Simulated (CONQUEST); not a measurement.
**LaP under changes of volume**

One of the cells (27.339 Å³/atom); the others are scaled copies at fixed shape and fractional positions:

```
La P
1.0
     4.26032    0.00000    0.00000
     0.00000    4.26032    0.00000
     0.00000    0.00000    6.02500
La P
2 2
Direct
  0.00000 0.00000 0.00000
  0.50000 0.50000 0.50000
  0.00000 0.00000 0.50000
  0.50000 0.50000 0.00000
```

- Program: CONQUEST 1.3
- Functional: PBEsol
- Potentials or basis: PseudoDojo NC PBEsol, DZP, grid of 40 × 40 × 60 points
- k mesh: 6 × 6 × 5
- Occupations: fermi-dirac, width 0.05 eV
- Spin: no spin polarisation

```tsv
volume (Å³/atom)	energy over the lowest point (meV/atom)	pressure (GPa)
25.699	14.89	3.9
26.245	?	?
26.792	0.00	0.2
27.339	1.96	-1.4
27.886	9.02	-2.7
28.432	20.02	-3.9
28.979	35.36	-5.1
```

Question: What does the run at 26.245 Å³/atom give?

Answer: Energy over the lowest point 4.15 meV/atom; pressure 2.1 GPa.

Worked out: A Birch-Murnaghan fit of order 3 (a polynomial in V^(-2/3)) to the other rows has its minimum at 26.88 Å³/atom with B0 = V·E''(V) = 83 GPa and B' = 6.2. It gives 4.08 meV/atom at 26.245 Å³/atom, against the run's 4.15, and -dE/dV = 2.1 GPa, against 2.1.

Energies are extrapolated to zero smearing.

Caveats: the basis of atomic orbitals isn't converged, which shifts pressures, moduli and gaps; the run breaks the cell's symmetry a little (some runs).

Time and hardware: 7 timed runs behind this (PBEsol equation of state) took 56 to 68 s of wall time each (median 61 s), on one thread of Intel Xeon 6975P-C (Granite Rapids). Launch command: `OMP_NUM_THREADS=1 Conquest`. The hosts were shared with other jobs, which can slow a run.
